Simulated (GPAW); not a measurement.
Runs of GPAW 26.7.0 on MoS2. The structure is hexagonal, space group P6_3/mmc (No. 194). Conventional cell: a = 3.169 Å, b = 3.169 Å, c = 12.324 Å, α = 90.00°, β = 90.00°, γ = 120.00°. Mo (site symmetry -6m2) has 6 S at 2.41 Å as nearest neighbours. S (site symmetry 3m) is surrounded by 3 Mo at 2.41 Å. 

```csv
task,level,potentials or basis,spin,cell,band path,band points,spin axis theta (degrees),spin axis phi (degrees),soc after scf,gap on the mesh (eV),pressure (GPa),relaxed volume (Å³/atom),largest force (eV/Å)
band structure,WC,"PAW data sets generated in the run's folder for this functional, pw","SOC, no magnetisation",as given,"GMKGALHA,LM,KH",60,0,0,second variation,0.84,-2.4,-,(a)
relaxation of cell and atoms,PBE+D4,"GPAW PAW data sets (gpaw-data 1.2.1), pw",off,relaxed,-,-,-,-,-,(b),0.0,17.58,0.02
band structure,PBE,"GPAW PAW data sets (gpaw-data 1.2.1), pw","SOC, no magnetisation",as given,"GMKGALHA,LM,KH",60,90,0,second variation,0.88,1.9,-,0.05
relaxation of cell and atoms,LDA,"the program's PAW data sets (release 1.2.1) made for this functional, pw",off,relaxed,-,-,-,-,-,0.71,0.0,16.91,-
relaxation of cell and atoms,RPBE+D4,"the program's PAW data sets (release 1.2.1) made for this functional, pw",off,relaxed to -1 GPa,-,-,-,-,-,0.73,-1.0,-,-
```

Alike in all rows: k mesh 6 × 6 × 2; cutoff (eV) 600; smearing fermi-dirac 0.05 eV.

Problem. Fill in the values left out.

Solution. (a) 0.25; (b) 0.87.

Caveats: the real-space grid changes only in steps as the cell moves (some runs); spin-orbit coupling was added after a scalar SCF, so levels and gaps hold it while energy, forces, pressure and moments don't (some runs); this program's spin-orbit splittings come out too wide for heavy elements (some runs); this functional lacks dispersion, which binds the layers, so the pressure and a relaxed spacing across them are unreliable (some runs).

A k mesh can miss the band edges, and rows without SOC leave out spin-orbit coupling on Mo.

Wall-clock times with 6 atoms in the input: PBE band structure, 3.6 min; WC band structure, 3.8 min; PBE+D4 cell relaxation, 8.1 min; LDA cell relaxation, 11 min; RPBE+D4 cell relaxation, 18 min. They ran on one thread of Arm Neoverse V1. The times give a sense of scale, and aren't a controlled comparison. The hosts were shared with other jobs.
